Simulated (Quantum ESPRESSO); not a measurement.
## MnSe under changes of volume

One of the cells (20.443 Å³/atom); the others are scaled copies at fixed shape and fractional positions:

```
Se Mn
1.0
     0.00000    2.73429    2.73429
     2.73429    0.00000    2.73429
     2.73429    2.73429    0.00000
Se Mn
1 1
Direct
  0.50000 0.50000 0.50000
  0.00000 0.00000 0.00000
```

The cell is a database's computed one.

```yaml
Program: Quantum ESPRESSO 7.5
Functional: r2SCAN
Potentials_or_basis: SG15 PBE 1.2
Cutoff: 952 eV
Density_cutoff: 3810 eV
k_mesh: 5 × 5 × 5
Occupations: fermi-dirac, width 0.05 eV
Spin: collinear spin, ferromagnetic start
Starting_moments: "[0.0, 4.0] μB"
```

```tsv
volume (Å³/atom)	energy over the lowest point (meV/atom)	moment (μB per cell)	gap on the mesh (eV)
19.216	30.22	4.94	none
19.625	?	?	?
20.034	6.49	4.99	0.34
20.443	1.21	5.00	0.47
20.851	0.00	5.00	0.58
21.260	2.40	5.00	0.70
```

What does the run at 19.625 Å³/atom give?

Energy over the lowest point 16.26 meV/atom; moment 4.98 μB per cell; gap on the mesh 0.20 eV.

Worked out: A Birch-Murnaghan fit of order 3 (a polynomial in V^(-2/3)) to the other rows has its minimum at 20.78 Å³/atom with B0 = V·E''(V) = 74 GPa and B' = 2.9. It gives 16.02 meV/atom at 19.625 Å³/atom, against the run's 16.26. A parabola through the other rows of the moment, of slope 0.0582 μB per Å³/atom there, gives 4.97 μB, against the run's 4.98.

Energies are extrapolated to zero smearing.

Caveats: some runs use coarse meshes; the potentials were made for another functional, which shifts forces and pressure; a cell with one magnetic atom can't hold antiferromagnetic order, which such compounds often take; an odd mesh through Γ misses points on the zone boundary, where band edges often lie (some runs); semilocal functionals often make such compounds metallic where correlation or magnetic order opens a gap, which also shifts bond lengths (some runs). Spin-orbit coupling on Se is left out.

A gap of «none» marks a metal or a gap under the smearing width.

Timing: 6 timed runs behind this (r2SCAN single point; inputs of 2 atoms) needed 5.1 to 7.1 min of wall time each (median 6.2 min), on one thread of AMD EPYC 7R43 (Zen 3). Launch command: `OMP_NUM_THREADS=1 pw.x -in pw.in > pw.out`. The hosts were shared with other jobs.
